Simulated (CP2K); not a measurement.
The system is Bi2O3.

```xyz
5
Lattice="3.8535 0.0000 0.0000 -1.9268 3.3372 0.0000 0.0000 0.0000 5.9273" Properties=species:S:1:pos:R:3 pbc="T T T"
Bi    0.0000    2.2248    1.4434
Bi    1.9268    1.1124    4.4839
O     0.0000    0.0000    0.0000
O     0.0000    2.2248    3.7432
O     1.9268    1.1124    2.1841
```

Measurements of this composition are mostly on another form, of space group No. 14.

Program: CP2K 2026.2. Alike in all runs: task single point; level PBE; no spin polarisation; cell as given; k mesh 8 × 8 × 5; smearing fermi-dirac 0.05 eV. Hardware: 1 thread of Arm Neoverse V2, with other jobs on the host.

**Question.** Order these runs on this cell by their wall time, lowest first.
A. potentials or basis POTENTIAL_UZH Bi GTH-PBE-q5, O GTH-PBE-q6; TZVP-MOLOPT-PBE-GTH basis; ADDED_MOS [16]
B. potentials or basis GTH_POTENTIALS Bi GTH-PBE-q5, O GTH-PBE-q6; SZV-MOLOPT-SR-GTH basis; ADDED_MOS [6]
C. potentials or basis POTENTIAL_UZH Bi GTH-PBE-q5, O GTH-PBE-q6; TZV2P-MOLOPT-PBE-GTH basis; ADDED_MOS [16]

**Answer.** B (17 s), A (53 s), C (140 s).
